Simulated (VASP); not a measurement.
# VIr (P4/mmm) in VASP: further runs

The runs below take VIr through electric field gradients, density of states, band structure, single point, with PBE+TS+U, PBEsol+D3(BJ)+U, revPBE+D3+U, LDA+U.

All numbers are computed with VASP 6.6.1; they aren't measurements. Logs are shortened: lines on timing, memory, paths and dates and some standing lists are left out, and cuts for length are marked.

**1. The structure**

The structure is tetragonal, space group P4/mmm (No. 123). Conventional cell: a = 2.770 Å, b = 2.770 Å, c = 3.651 Å, α = 90.00°, β = 90.00°, γ = 90.00°. Ir (site symmetry 4/mmm) has 8 V at 2.68 Å and 4 Ir at 2.77 Å as nearest neighbours. Around V (site symmetry 4/mmm) lie 8 Ir at 2.68 Å and 4 V at 2.77 Å.

**2. Electric field gradients, PBE+TS+U, collinear spin, ferromagnetic start**

File INCAR:

```
SYSTEM = VIr
  PREC = Accurate
  ENCUT = 520
  EDIFF = 1E-8
  ISMEAR = 1
  SIGMA = 0.1
  LREAL = .FALSE.
  LASPH = .TRUE.
  NELM = 150
  ALGO = Fast
  ISIF = 2
  LWAVE = .FALSE.
  LCHARG = .FALSE.
  ISPIN = 2
  MAGMOM = 0.6 2
  LORBIT = 11
  LMAXMIX = 4
  LDAU = .TRUE.
  LDAUTYPE = 2
  LDAUL = 2 2
  LDAUU = 2 2
  LDAUJ = 0 0
  LDAUPRINT = 1
  GGA = PE
  IVDW = 2
  LEFG = .TRUE.
```

File KPOINTS:

```
regular mesh
0
G
  10 10 7
  0 0 0
```

File POSCAR:

```
VIr
1.0
    2.7697372619      0.0000000000      0.0000000000
    0.0000000000      2.7697372619      0.0000000000
    0.0000000000      0.0000000000      3.6510000000
Ir V
1 1
Direct
    0.0000000000      0.0000000000      0.0000000000
    0.5000000000      0.5000000000      0.5000000000
```

Potentials or basis: VASP PAW PBE potentials, release 64 (Ir, V_sv).

Run with:

```
$ cat potpaw_PBE.64/Ir/POTCAR potpaw_PBE.64/V_sv/POTCAR > POTCAR
$ mpirun -np 1 vasp_std > vasp.out
```

OUTCAR:

```text
SYSTEM = VIr
   PREC = Accurate
   ENCUT = 520
   EDIFF = 1E-8
   ISMEAR = 1
   LREAL = .FALSE.
   LASPH = .TRUE.
   NELM = 150
   ISIF = 2
   ISPIN = 2
   LORBIT = 11
   GGA = PE
   IVDW = 2
  IVDW =   2

 ion  position               nearest neighbor table
   1  0.000  0.000  0.000-   2 2.68   2 2.68   2 2.68   2 2.68   2 2.68   2 2.68   2 2.68   2 2.68

   2  0.500  0.500  0.500-   1 2.68   1 2.68   1 2.68   1 2.68   1 2.68   1 2.68   1 2.68   1 2.68

  LATTYP: Found a simple tetragonal cell.
 ALAT       =     2.7697372619
 C/A-ratio  =     1.3181755722

  Lattice vectors:

 A1 = (   2.7697372619,   0.0000000000,   0.0000000000)
 A2 = (   0.0000000000,   2.7697372619,   0.0000000000)
 A3 = (   0.0000000000,   0.0000000000,   3.6510000000)

Analysis of symmetry for initial positions (statically):
=====================================================================
 Subroutine PRICEL returns:
 Original cell was already a primitive cell.

 Routine SETGRP: Setting up the symmetry group for a
 simple tetragonal supercell.

 Subroutine GETGRP returns: Found 16 space group operations
 (whereof 16 operations were pure point group operations)
 out of a pool of 16 trial point group operations.

The static configuration has the point symmetry D_4h.

Analysis of symmetry for dynamics (positions and initial velocities):
=====================================================================
 Subroutine PRICEL returns:
 Original cell was already a primitive cell.

 Routine SETGRP: Setting up the symmetry group for a
 simple tetragonal supercell.

 Subroutine GETGRP returns: Found 16 space group operations
 (whereof 16 operations were pure point group operations)
 out of a pool of 16 trial point group operations.

The dynamic configuration has the point symmetry D_4h.

Analysis of structural, dynamic, and magnetic symmetry:
=====================================================================
 Subroutine PRICEL returns:
 Original cell was already a primitive cell.

 Routine SETGRP: Setting up the symmetry group for a
 simple tetragonal supercell.

 Subroutine GETGRP returns: Found 16 space group operations
 (whereof 16 operations were pure point group operations)
 out of a pool of 16 trial point group operations.

The overall configuration has the point symmetry D_4h.

 Subroutine INISYM returns: Found 16 space group operations
 (whereof 16 operations are pure point group operations),
 and found     1 'primitive' translations

----------------------------------------------------------------------------------------

                                     Primitive cell

  volume of cell :      28.0084

  direct lattice vectors                    reciprocal lattice vectors
     2.769737262  0.000000000  0.000000000     0.361045076  0.000000000  0.000000000
     0.000000000  2.769737262  0.000000000     0.000000000  0.361045076  0.000000000
     0.000000000  0.000000000  3.651000000     0.000000000  0.000000000  0.273897562

  length of vectors
     2.769737262  2.769737262  3.651000000     0.361045076  0.361045076  0.273897562

  position of ions in fractional coordinates (direct lattice)
     0.000000000  0.000000000  0.000000000
     0.500000000  0.500000000  0.500000000

  ion indices of the primitive-cell ions
   primitive index   ion index
                 1           1
                 2           2

[... 158 lines left out ...]
  0.0000  0.0000 -0.0000 -0.0000  0.5532

spin component  2

  0.2178 -0.0000  0.0000  0.0000  0.0000
 -0.0000  0.2812  0.0000  0.0000  0.0000
  0.0000  0.0000  0.1023  0.0000 -0.0000
  0.0000  0.0000  0.0000  0.2812 -0.0000
  0.0000  0.0000 -0.0000 -0.0000  0.1121

 occupancies and eigenvectors

  o =  0.1023  v =  0.0000  0.0000  0.0000  0.0000  0.0000  0.0000  0.0000 -1.0000  0.0000 -0.0000      0.0000  0.0000  0.0000  0.0000  0.0000  0.0000  0.0000  0.0000  0.0000  0.0000
  o =  0.1121  v =  0.0000  0.0000  0.0000  0.0000  0.0000  0.0000 -0.0000  0.0000 -0.0000 -1.0000      0.0000  0.0000  0.0000  0.0000  0.0000  0.0000  0.0000  0.0000  0.0000  0.0000
  o =  0.2178  v =  0.0000  0.0000  0.0000  0.0000  0.0000  1.0000  0.0000  0.0000  0.0000  0.0000      0.0000  0.0000  0.0000  0.0000  0.0000  0.0000  0.0000  0.0000  0.0000  0.0000
  o =  0.2812  v =  0.0000  0.0000  0.0000  0.0000  0.0000  0.0000 -0.1255 -0.0000 -0.9921  0.0000      0.0000  0.0000  0.0000  0.0000  0.0000  0.0000  0.0000  0.0000  0.0000  0.0000
  o =  0.2812  v =  0.0000  0.0000  0.0000  0.0000  0.0000  0.0000 -0.9921  0.0000  0.1255  0.0000      0.0000  0.0000  0.0000  0.0000  0.0000  0.0000  0.0000  0.0000  0.0000  0.0000
  o =  0.2838  v =  0.0000 -0.0000  1.0000  0.0000 -0.0000  0.0000  0.0000  0.0000  0.0000  0.0000      0.0000  0.0000  0.0000  0.0000  0.0000  0.0000  0.0000  0.0000  0.0000  0.0000
  o =  0.2866  v =  1.0000  0.0000  0.0000  0.0000  0.0000  0.0000  0.0000  0.0000  0.0000  0.0000      0.0000  0.0000  0.0000  0.0000  0.0000  0.0000  0.0000  0.0000  0.0000  0.0000
  o =  0.4058  v =  0.0000 -0.9979 -0.0000 -0.0640  0.0000  0.0000  0.0000  0.0000  0.0000  0.0000      0.0000  0.0000  0.0000  0.0000  0.0000  0.0000  0.0000  0.0000  0.0000  0.0000
  o =  0.4058  v =  0.0000  0.0640 -0.0000 -0.9979 -0.0000  0.0000  0.0000  0.0000  0.0000  0.0000      0.0000  0.0000  0.0000  0.0000  0.0000  0.0000  0.0000  0.0000  0.0000  0.0000
  o =  0.5532  v =  0.0000 -0.0000 -0.0000  0.0000 -1.0000  0.0000  0.0000  0.0000  0.0000  0.0000      0.0000  0.0000  0.0000  0.0000  0.0000  0.0000  0.0000  0.0000  0.0000  0.0000

 number of electron      22.0000009 magnetization       0.9496601

 Free energy of the ion-electron system (eV)
  ---------------------------------------------------
  ext. energy  EPLUGINS =         0.00000000
  ---------------------------------------------------
  free energy    TOTEN  =       -14.82491785 eV

  energy without entropy =      -14.82501637  energy(sigma->0) =      -14.82495069

 E-fermi :   9.8832     XC(G=0): -13.3652

 val. band max:        9.8766504742   @ k =   0.5000   0.2000   0.1429
 cond. band min:       9.8968578017   @ k =   0.3000   0.2000   0.1429
 fundamental gap:      0.0202073276
 Fermi energy:         9.8832297649

 spin component 1

 k-point     1 :       0.0000    0.0000    0.0000
  band No.  band energies     occupation
      1     -55.4992      1.00000
      2     -29.2928      1.00000
      3     -29.1345      1.00000
      4     -29.1345      1.00000
      5       0.8366      1.00000
      6       3.9050      1.00000
[... 895 lines left out ...]
      5       2.2131      1.00000
      6       4.7386      1.00000
[... 8 lines left out ...]
     15      12.5875      0.00000
     16      15.9849      0.00000

 [... further k-points ...]

------------------------ aborting loop because EDIFF is reached ----------------------------------------

  Hirshfeld charges:
            ion         q(e)
   ------------------------------
      1     Ir      -0.16013480
      2     V        0.16013480

  Tkatchenko/Scheffler method for vdW energy calculation

  Number of pair interactions contributing to vdW energy:   56132

  Edisp (eV):   -1.61599

  FORCE on cell =-STRESS in cart. coord.  units (eV):
  Direction    XX          YY          ZZ          XY          YZ          ZX
  --------------------------------------------------------------------------------------
  -------------------------------------------------------------------------------------
  Total      -1.68788    -1.68788    -1.76674     0.00000     0.00000    -0.00000
  in kB     -96.55251   -96.55251  -101.06329     0.00000     0.00000    -0.00000
  external pressure =      -98.06 kB  Pullay stress =        0.00 kB

 VOLUME and BASIS-vectors are now :
 -----------------------------------------------------------------------------
  energy-cutoff  :      520.00
  volume of cell :       28.01
      direct lattice vectors                 reciprocal lattice vectors
     2.769737262  0.000000000  0.000000000     0.361045076  0.000000000  0.000000000
     0.000000000  2.769737262  0.000000000     0.000000000  0.361045076  0.000000000
     0.000000000  0.000000000  3.651000000     0.000000000  0.000000000  0.273897562

 POSITION                                       TOTAL-FORCE (eV/Angst)
 -----------------------------------------------------------------------------------
      0.00000      0.00000      0.00000         0.000000      0.000000      0.000000
      1.38487      1.38487      1.82550         0.000000      0.000000      0.000000
 -----------------------------------------------------------------------------------
    total drift:                                0.000000      0.000000     -0.000000

  FREE ENERGIE OF THE ION-ELECTRON SYSTEM (eV)
  ---------------------------------------------------
  free  energy   TOTEN  =       -16.4409080583 eV

  energy  without entropy=      -16.4410065781  energy(sigma->0) =      -16.44094090

 Electric field gradients (V/A^2)
---------------------------------------------------------------------
 ion       V_xx      V_yy      V_zz      V_xy      V_xz      V_yz
---------------------------------------------------------------------
   1     -39.725   -39.725    79.450    -0.000     0.000    -0.000
   2      -3.512    -3.512     7.024    -0.000     0.000    -0.000
---------------------------------------------------------------------

 Electric field gradients after diagonalization (V/A^2)
 (convention: |V_zz| > |V_xx| > |V_yy|)
----------------------------------------------------------------------
 ion       V_xx      V_yy      V_zz     asymmetry (V_yy - V_xx)/ V_zz
----------------------------------------------------------------------
   1     -39.725   -39.725    79.450       0.000
   2      -3.512    -3.512     7.024       0.000
----------------------------------------------------------------------

           NMR quadrupolar parameters

 Cq : quadrupolar parameter    Cq=e*Q*V_zz/h
 eta: asymmetry parameters     (V_yy - V_xx)/ V_zz
 Q  : nuclear electric quadrupole moment in mb (millibarn)
----------------------------------------------------------------------
 ion       Cq(MHz)       eta       Q (mb)
----------------------------------------------------------------------
   1       0.192       0.000       1.000
   2       0.017       0.000       1.000
----------------------------------------------------------------------

 total charge

# of ion       s       p       d       tot
------------------------------------------
    1        0.731   0.702   7.193   8.626
    2        2.305   6.247   2.903  11.455
--------------------------------------------------
tot          3.036   6.950  10.096  20.081

 magnetization (x)

# of ion       s       p       d       tot
------------------------------------------
    1       -0.014  -0.005  -0.087  -0.106
    2        0.006   0.015   0.936   0.958
--------------------------------------------------
tot         -0.008   0.010   0.849   0.852
```

It took 75 s on 1 thread of Intel Xeon Platinum 8375C at 2.90GHz (Ice Lake), shared host; peak memory 0.21 GiB.

Results:

| Item | Value |
| --- | --- |
| Free energy | -16.4409 eV |
| Pressure | -9.8 GPa |
| Band gap on the k mesh | none (metal or under the smearing width) |
| Net moment | 0.95 μB per cell |
| Site moments | Ir -0.11; V +0.96 μB |
| Valence electrons inside the program's atomic spheres | Ir 8.63; V 11.46 |
| Hirshfeld charges | Ir -0.16; V +0.16 e |
| Dispersion energy per atom | -0.808 eV |

Stress tensor (GPa, compression positive):
```
 -9.66   0.00   0.00
  0.00  -9.66   0.00
  0.00   0.00 -10.11
```

Electric field gradients, principal values (V/Å²):
```
atom      Vxx      Vyy     Vzz
1 Ir  -39.725  -39.725  79.450
 2 V   -3.512   -3.512   7.024
```

Eigenvalues of the final occupation matrices:
| site | spin | trace | eigenvalues |
| --- | --- | --- | --- |
| site 1 d | 1 | 3.58 | 0.63 0.69 0.74 0.74 0.78 |
| site 1 d | 2 | 3.67 | 0.64 0.70 0.76 0.76 0.81 |
| site 2 d | 1 | 1.94 | 0.28 0.29 0.41 0.41 0.55 |
| site 2 d | 2 | 0.99 | 0.10 0.11 0.22 0.28 0.28 |

Caveat: atom-pairwise D2, TS and ULG terms overbind metals; pairwise dispersion overbinds metals, which lowers pressure and volume; the U is typed as a test and isn't derived for this compound.

(Part 1 of 2 ends here.)
